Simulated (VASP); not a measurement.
# Find the fault: TiO₂, band structure

TiO₂, P4_2/mnm (no. 136), 6 atoms in the cell. MS2; PAW potentials Ti_sv, O (PBE set).

VASP stops with «ERROR FEXCP: supplied Exchange-correletion table is too small, maximal index : 4416».

The input:

INCAR:
```
SYSTEM = TiO2
  METAGGA = MS2
  ISMEAR = 0
  SIGMA = 0.03
  LWAVE = .False.
  LCHARG = .False.
  NBANDS = 40
  PREC = Accurate
  LASPH = .True.
  LREAL = .False.
  ALGO = Normal
  EDIFF = 1E-6
  NELM = 78
  GGA_COMPAT = .False.
  ENCUT = 460
  EFERMI = MIDGAP
  LMAXMIX = 4
  LMIXTAU = .True.
  KPAR = 2
  IMIX = 1
  AMIX = 2.5
  BMIX = 1E-4
```

KPOINTS:
```
Automatic mesh
0
Gamma
  4 4 6
  0 0 0
```

KPOINTS_OPT:
```
path GXMGZRAZ,XR,MA
12
line-mode
reciprocal
 0.0000000000  0.0000000000  0.0000000000  G
 0.0000000000  0.5000000000  0.0000000000  X

 0.0000000000  0.5000000000  0.0000000000  X
 0.5000000000  0.5000000000  0.0000000000  M

 0.5000000000  0.5000000000  0.0000000000  M
 0.0000000000  0.0000000000  0.0000000000  G

 0.0000000000  0.0000000000  0.0000000000  G
 0.0000000000  0.0000000000  0.5000000000  Z

 0.0000000000  0.0000000000  0.5000000000  Z
 0.0000000000  0.5000000000  0.5000000000  R

 0.0000000000  0.5000000000  0.5000000000  R
 0.5000000000  0.5000000000  0.5000000000  A

 0.5000000000  0.5000000000  0.5000000000  A
 0.0000000000  0.0000000000  0.5000000000  Z

 0.0000000000  0.5000000000  0.0000000000  X
 0.0000000000  0.5000000000  0.5000000000  R

 0.5000000000  0.5000000000  0.0000000000  M
 0.5000000000  0.5000000000  0.5000000000  A
```

POSCAR:
```
TiO2
1.0
    4.5998373239      0.0000000000      0.0000000000
    0.0000000000      4.5998373239      0.0000000000
    0.0000000000      0.0000000000      2.9592135600
Ti O
2 4
Direct
    0.0000000000      0.0000000000      0.5000000000
    0.5000000000      0.5000000000      0.0000000000
    0.3043213200      0.3043213200      0.5000000000
    0.1956786800      0.8043213200      0.0000000000
    0.8043213200      0.1956786800      0.0000000000
    0.6956786800      0.6956786800      0.5000000000
```

Commands:
```
cat potpaw_PBE.64/Ti_sv/POTCAR potpaw_PBE.64/O/POTCAR > POTCAR
mpirun -np 2 vasp_std > vasp.out
```

## Answer

Cause: mixing far too strong.

Changes that mend it:
```
- IMIX = 1
- AMIX = 2.5
- BMIX = 0.0001
```

The faulty run was also given a lower NELM, to keep it short.

Run times: 3 timed runs behind this (inputs of 6 atoms; 1 unconverged or failed) lasted 26 s to 85 min of wall time each, on 2 MPI ranks of Intel Xeon Platinum 8488C (Sapphire Rapids). For example: MS2 band structure, 3.4 min; MS2 relaxation, 85 min. This isn't a like-for-like benchmark. The hosts were shared with other jobs, which can slow a run.
